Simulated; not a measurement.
TaRu:

```
CELL_PARAMETERS angstrom
3.05300 0.00000 0.00000
0.00000 3.05300 0.00000
0.00000 0.00000 3.38900
ATOMIC_POSITIONS crystal
Ta 0.50000 0.50000 0.50000
Ru 0.00000 0.00000 0.00000
```

| Item | Value |
| --- | --- |
| Program | unnamed code |
| Task | single point |
| Functional | PBEsol |
| Potentials or basis | built-in PAW |
| Cutoff | 420 eV (not typed: the program's choice for these potentials) |
| k mesh | 9 × 9 × 8 |
| Occupations | fermi-dirac, width 0.05 eV |
| Spin | no spin polarisation |

On this cell: pressure -5.1 GPa; largest force under 0.003 eV/Å; band gap on the k mesh none (metal or under the smearing width).

The same run follows on a disturbed copy (atoms moved at random, drawn with an rms of 0.05 Å):

```
Ta Ru
1.0
     3.05300    0.00000    0.00000
     0.00000    3.05300    0.00000
     0.00000    0.00000    3.38900
Ta Ru
1 1
Direct
  0.50184 0.50885 0.48468
  0.00102 0.99335 0.99641
```

Q: What changes?

A: The energy (extrapolated to zero smearing) moves by +4.5 meV/atom; pressure -4.8 GPa; largest force 0.301 eV/Å; band gap on the k mesh none (metal or under the smearing width).

Forces in eV/Å, atoms in the order of the input:
```
Ta  -0.012 -0.234  0.189
Ru   0.012  0.234 -0.189
```

Stress tensor (GPa, compression positive):
```
-4.98  0.01  0.00
 0.01 -5.14 -0.03
 0.00 -0.03 -4.21
```

Caveats: the PAW data sets come from PBE, with cores solved anew for the run's functional, which leaves a small shift of forces and pressure.

Of two timed runs behind this (PBEsol single point; inputs of 2 atoms), the shorter needed 3.2 s of wall time and the longer 13 s, on one thread of Intel Xeon at 2.3 GHz. Launch command: `dft run input.yaml --threads 1 --pin off --max-ram 3584MiB --backend cpu --events-out ev --progress --plain --runs-dir out`. The hosts were shared with other jobs. The program was a development build.
